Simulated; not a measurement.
## ScF3 (Pm-3m) under strain

A 4-atom cell of ScF3 started from a crystallographic database, relaxed with r2SCAN in a PAW code. It is cubic, Pm-3m (No. 221); conventional cell a = 4.030 Å, 16.36 Å³ an atom. Sc is surrounded by 6 F at 2.01 Å; F is surrounded by 2 Sc at 2.01 Å.

The axes x, y and z are those of this cell:
```yaml
crystal:
  lattice:
    - [2.84936, 1.64508, 2.32674]
    - [-2.84936, 1.64508, 2.32674]
    - [0.00000, -3.29016, 2.32674]
  atoms:
    - { symbol: Sc, position: [0.00000, 0.00000, 0.00000] }
    - { symbol: F, position: [0.50000, 0.00000, 0.00000] }
    - { symbol: F, position: [0.00000, 0.50000, 0.00000] }
    - { symbol: F, position: [0.00000, 0.00000, 0.50000] }
```

Unstrained: With PBE the valence top lies at R and the conduction bottom at Γ, 6.277 eV higher; the smallest vertical gap, at Γ, is 6.798 eV. The lowest empty level at X lies only 37 meV higher, so the place of the conduction bottom isn't settled. The r2SCAN gap is indirect, 6.985 eV (R to Γ), below the direct gap of 7.504 eV at Γ. The lowest empty level at X lies only 37 meV higher, so the place of the conduction bottom isn't settled. With HSE06 the valence top lies at R and the conduction bottom at Γ, 8.799 eV higher; the smallest vertical gap, at Γ, is 9.311 eV. Meshes: PBE 6×6×6, r2SCAN 6×6×6, HSE06 4×4×4. Strains are changes of length per length, and xy shears are angles. After each strain the atoms were relaxed again with r2SCAN in this cell and within any symmetry left, so distortions that break it or need a larger cell weren't tested; points keep the names that they have in the unstrained zone. (Simulation; spin polarisation is off.)

Changes of the least gap in eV (an overlap counts as a negative gap):
```tsv
strain	volume change (%)	space group	PBE	r2SCAN	HSE06	energy rise, r2SCAN (meV/atom)
uniaxial -5.28 % along x	-5.3	Cmmm	+0.187	+0.202	+0.190	24.5
isotropic -3.98 % on every length	-11.5	Pm-3m	+0.631	+0.667	+0.671	82.9
xy shear, engineering strain (angle) +5.34 %	-0.1	P-1	-0.109	-0.111	-0.119	7.6
uniaxial -1.26 % along z	-1.3	R-3m	+0.062	+0.066	+0.066	1.1
```

Uniaxial -5.28 % along x, other directions held. HSE06: the gap goes from 8.799 to 8.989 eV (+0.190 eV). Stress change with r2SCAN, compression positive: xx +9.35, yy +3.32, zz +5.55, yz +3.16 GPa.

Isotropic -3.98 % on every length. HSE06: the gap goes from 8.799 to 9.470 eV (+0.671 eV). Stress change with r2SCAN, compression positive: xx +15.68, yy +15.68, zz +15.68 GPa. For HSE06, dE_g/d ln V = -5.5 eV over this step.

Xy shear, engineering strain (angle) +5.34 %. HSE06: the gap goes from 8.799 to 8.680 eV (-0.119 eV). Stress change with r2SCAN, compression positive: xx +0.22, yy +0.04, zz +0.21, xy -2.80, xz -2.54, yz +0.11 GPa.

Uniaxial -1.26 % along z, other directions held. HSE06: the gap goes from 8.799 to 8.865 eV (+0.066 eV). Stress change with r2SCAN, compression positive: xx +1.13, yy +1.13, zz +1.58 GPa.

The meshes of the hybrids are coarse, so their gaps aren't converged to the digits shown.

Wall-clock times with 4 atoms in the input: PBE single point (5 runs), 0.81 to 2.5 s each; r2SCAN single point (5 runs), 1.9 to 6.5 s each; HSE06 single point (5 runs), 17 to 32 s each. They ran on 4 threads of Arm Neoverse V1. Launch command: `dft run input.yaml --threads 4 --pin off --max-ram 4608MiB --backend cpu --events-out ev --progress --plain --runs-dir out`. Each time covers all that its run computed. The hosts were shared, so the times are rough. The program was a development build.
